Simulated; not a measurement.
# NbB₂: do energies and stresses tell the same story?

Level of theory: DFT PBE, scalar-relativistic, plane waves, PAW.

Cutoff 420 eV; k points 15×15×12 on the computed 3-atom cell (Γ-centred); Gaussian smearing, width 0.10 eV; no spin polarisation.

Relaxed cell: P6/mmm, a = 3.108 Å, b = 3.108 Å, c = 3.329 Å, α = 90.00°, β = 90.00°, γ = 120.00°, 3 atoms in the primitive cell. Whether it is the stable form of this composition wasn't checked.

Energies at zero smearing and pressures from the stress tensor, at volumes with shape and atoms relaxed:
```json
{"V (Å³/atom)": "8.169", "E − E(first) (meV/atom)": "0.00", "P (GPa)": "47.27"}
{"V (Å³/atom)": "8.448", "E − E(first) (meV/atom)": "-69.09", "P (GPa)": "32.62"}
{"V (Å³/atom)": "8.726", "E − E(first) (meV/atom)": "-114.57", "P (GPa)": "20.05"}
{"V (Å³/atom)": "9.005", "E − E(first) (meV/atom)": "-139.79", "P (GPa)": "9.26"}
{"V (Å³/atom)": "9.283", "E − E(first) (meV/atom)": "-147.61", "P (GPa)": "0.00"}
{"V (Å³/atom)": "9.562", "E − E(first) (meV/atom)": "-140.48", "P (GPa)": "-7.96"}
{"V (Å³/atom)": "9.840", "E − E(first) (meV/atom)": "-120.50", "P (GPa)": "-14.80"}
{"V (Å³/atom)": "10.211", "E − E(first) (meV/atom)": "-76.97", "P (GPa)": "-22.44"}
```

Task: Check P = −dE/dV between neighbouring volumes, and get the bulk modulus from the pressures alone.

Result: With 1 eV/Å³ = 160.2 GPa:
```json
{"middle V (Å³/atom)": "8.308", "−ΔE/ΔV (GPa)": "39.748", "mean P (GPa)": "39.945"}
{"middle V (Å³/atom)": "8.587", "−ΔE/ΔV (GPa)": "26.166", "mean P (GPa)": "26.334"}
{"middle V (Å³/atom)": "8.865", "−ΔE/ΔV (GPa)": "14.508", "mean P (GPa)": "14.657"}
{"middle V (Å³/atom)": "9.144", "−ΔE/ΔV (GPa)": "4.498", "mean P (GPa)": "4.630"}
{"middle V (Å³/atom)": "9.422", "−ΔE/ΔV (GPa)": "-4.102", "mean P (GPa)": "-3.983"}
{"middle V (Å³/atom)": "9.701", "−ΔE/ΔV (GPa)": "-11.494", "mean P (GPa)": "-11.381"}
{"middle V (Å³/atom)": "10.026", "−ΔE/ΔV (GPa)": "-18.782", "mean P (GPa)": "-18.618"}
```

The two differ by 0.20 GPa at most. The mean of two end pressures misses the average over a step by about ΔV² P″/12, up to 0.19 GPa here; with that taken off 0.03 GPa remains. The stress is the derivative of the free energy, not of the energy at zero smearing, and with free energies 0.01 GPa remains. Around V = 9.283 Å³/atom, the two neighbours give B = −V ΔP/ΔV = 9.283 × 17.23 / 0.557 = 287.1 GPa, against B0 = 286.0 GPa from the Birch–Murnaghan fit of the energies.

Cost: 9 runs of about 1.6 core-minutes in all, on Intel Xeon 6975P-C (Granite Rapids) (shared hosts).